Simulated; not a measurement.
Band structure of ThIn3

```
CELL_PARAMETERS angstrom
4.96000 0.00000 0.00000
0.00000 4.96000 0.00000
0.00000 0.00000 4.96000
ATOMIC_POSITIONS crystal
Th 0.00000 0.00000 0.00000
In 0.00000 0.50000 0.50000
In 0.50000 0.00000 0.50000
In 0.50000 0.50000 0.00000
```

Atom numbers follow the list: Th1, In2, In3, In4.

Conventional cell: a = 4.960 Å, b = 4.960 Å, c = 4.960 Å, α = 90.00°, β = 90.00°, γ = 90.00°. Around Th (atom 1) lie 12 In at 3.51 Å. In (atom 2) has 4 Th at 3.51 Å and 8 In at 3.51 Å as nearest neighbours.

The geometry is COD entry 1539567, unchecked; take it as a test cell.

No spin–orbit coupling, which matters for the heavy atoms here.

Level of theory: DFT, PBE, all-electron LAPW, scalar-relativistic.

Settings: a Γ-centred 7×7×7 k mesh, Fermi–Dirac smearing of 0.08 eV, basis error target 0.5 meV/atom, no spin polarisation.

Points in fractions of the reciprocal vectors of this cell: Γ (0, 0, 0), X (0, 0.5, 0), M (0.5, 0.5, 0), R (0.5, 0.5, 0.5). The path joins them by straight lines in the order Γ–X–M–Γ–R–X–R–M; legs that retrace an earlier one aren't tabulated. Energies are in eV from the Fermi level.

Q: Metal or insulator at this level of theory?

A: No gap opens: metallic or semimetallic.

Q: Tabulate bands 42 to 49, counted from the lowest band of the run, along the path.

A: 
```
k (1/Å)  point  band 42  band 43  band 44  band 45  band 46  band 47  band 48  band 49
   0.00      Γ    -3.27    -1.11    -1.11    -1.11     0.76     0.76     0.76     1.44
   0.16           -3.20    -1.15    -1.15    -0.94     0.49     0.63     0.63     1.43
   0.32           -2.97    -1.28    -1.28    -0.47    -0.19     0.50     0.50     1.41
   0.48           -2.63    -1.43    -1.43    -0.93     0.24     0.51     0.51     1.40
   0.63      X    -2.39    -1.49    -1.49    -1.32     0.54     0.54     1.03     1.05
   0.79           -3.01    -1.42    -1.41    -0.86     0.10     0.25     1.08     1.34
   0.95           -3.84    -2.00    -1.18    -0.24    -0.07     0.03     1.19     1.21
   1.11           -4.51    -2.85    -0.89    -0.60     0.46     0.48     0.92     1.28
   1.27      M    -4.82    -3.33    -0.72    -0.72     0.75     0.78     0.78     0.97
   1.49           -4.70    -2.48    -0.93    -0.56    -0.10     0.67     1.04     1.29
   1.71           -4.14    -1.22    -1.16    -1.05    -0.12     0.48     0.84     1.34
   1.94           -3.44    -1.43    -1.16    -0.44     0.12     0.45     0.70     1.42
   2.16      Γ    -3.27    -1.11    -1.11    -1.11     0.76     0.76     0.76     1.44
   2.44           -3.66    -1.96    -0.56    -0.56     0.17     0.17     0.87     1.40
   2.71           -4.26    -2.74    -1.04    -1.04     0.60     0.87     0.87     1.09
   2.99           -4.73    -2.49    -1.47    -1.38    -1.38     1.26     1.28     1.28
   3.26      R    -4.92    -2.89    -1.43    -1.43    -1.43     1.32     1.32     1.32
   3.48           -4.74    -2.25    -1.96    -1.46    -1.22     1.25     1.28     1.32
   3.71           -4.20    -1.90    -1.73    -1.49    -0.08     0.86     1.10     1.29
   3.93           -3.30    -1.56    -1.40    -0.70    -0.34     0.75     1.09     1.23
   4.16      X    -2.39    -1.49    -1.49    -1.32     0.54     0.54     1.03     1.05
   5.05      R    -4.92    -2.89    -1.43    -1.43    -1.43     1.32     1.32     1.32
   5.21           -4.90    -2.48    -1.87    -1.35    -1.35     1.29     1.29     1.34
   5.37           -4.87    -2.60    -1.55    -1.15    -1.15     1.15     1.15     1.39
   5.53           -4.84    -3.14    -0.87    -0.87    -0.36     0.92     0.92     1.40
   5.68      M    -4.82    -3.33    -0.72    -0.72     0.75     0.78     0.78     0.97
```

The run behind this (4 atoms in its input) needed 24 s of wall time on one thread (processor not recorded). The program was a development build.
